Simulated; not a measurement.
Runs of the program on CsH. The structure is cubic, space group Fm-3m (No. 225). Conventional cell: a = 6.376 Å, b = 6.376 Å, c = 6.376 Å, α = 90.00°, β = 90.00°, γ = 90.00°. Cs (site symmetry m-3m) is surrounded by 6 H at 3.19 Å. H (site symmetry m-3m) is surrounded by 6 Cs at 3.19 Å.

```tsv
potentials or basis	cutoff (eV)	basis error allowed	gap on the mesh (eV)	pressure (GPa)
all-electron LAPW, scalar-relativistic	99	0.001 eV/atom	2.41	-0.5
all-electron PAW datasets made for the crystal	180	-	2.41	-0.5
all-electron LAPW, inner shells corrected to Dirac's equation	99	0.001 eV/atom	2.41	-0.5
all-electron LAPW, non-relativistic	99	0.001 eV/atom	2.40	(a)
```

Alike in all rows: task band structure; level PBEsol; no spin polarisation; cell as given; k mesh 7 × 7 × 7; smearing fermi-dirac 0.05 eV.

Q: Estimate the missing entries.

A: (a) -0.4.

Caveats: spin-orbit coupling is left out, which moves the levels of the heavy elements; the mesh misses the band edges, which the band path finds closer together; relativity is left out, which matters for the heavier elements (some runs).

A k mesh can miss the band edges, and the runs leave out spin-orbit coupling on Cs.

The runs don't all hold the same shells in valence.

Time and hardware: 4 timed runs behind this (PBEsol band structure; inputs of 2 atoms) took 3.9 to 6.9 s of wall time each, on one thread of Arm Neoverse V1. Launch command: `dft run input.yaml --threads 1 --pin off --max-ram 3072MiB --backend cpu --events-out ev --progress --plain --runs-dir out`. The hosts were shared, and the program was a development build.
